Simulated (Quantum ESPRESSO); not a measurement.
# SbAs under changes of volume

One of the cells (26.599 Å³/atom); the others are scaled copies at fixed shape and fractional positions:

```
Sb As
1.0
     2.03271    1.17359    3.71659
    -2.03271    1.17359    3.71659
     0.00000   -2.34718    3.71659
Sb As
1 1
Direct
  0.77090 0.77090 0.77090
  0.22910 0.22910 0.22910
```

The cell is a database's computed one.

- Program: Quantum ESPRESSO 7.5
- Functional: r2SCAN
- Potentials or basis: SG15 PBE 1.2
- Cutoff: 952 eV
- Density cutoff: 3810 eV
- k mesh: 5 × 5 × 5
- Occupations: fermi-dirac, width 0.05 eV
- Spin: no spin polarisation

```tsv
volume (Å³/atom)	energy over the lowest point (meV/atom)	pressure (GPa)
25.003	14.78	3.8
25.535	4.84	2.2
26.067	?	?
26.599	0.00	-0.6
27.131	4.06	-1.8
27.663	11.84	-2.8
28.194	22.94	-3.8
```

What does the run at 26.067 Å³/atom give?

Energy over the lowest point 0.09 meV/atom; pressure 0.7 GPa.

Worked out: A Birch-Murnaghan fit of order 3 (a polynomial in V^(-2/3)) to the other rows has its minimum at 26.34 Å³/atom with B0 = V·E''(V) = 65 GPa and B' = 4.5 at fixed shape and positions, which overstates the stiffness. It gives 0.10 meV/atom at 26.067 Å³/atom, against the run's 0.09, and -dE/dV = 0.7 GPa, against 0.7.

Energies are extrapolated to zero smearing.

Caveats: some runs use coarse meshes; the potentials were made for another functional, which shifts forces and pressure.

Timing: 7 timed runs behind this (r2SCAN single point; inputs of 2 atoms) needed 1.7 to 1.8 min of wall time each (median 1.7 min), on 2 MPI ranks of Arm Neoverse V2. Launch command: `OMP_NUM_THREADS=1 mpirun -n 2 pw.x -nk 2 -in pw.in > pw.out`. The hosts were shared with other jobs, which can slow a run.
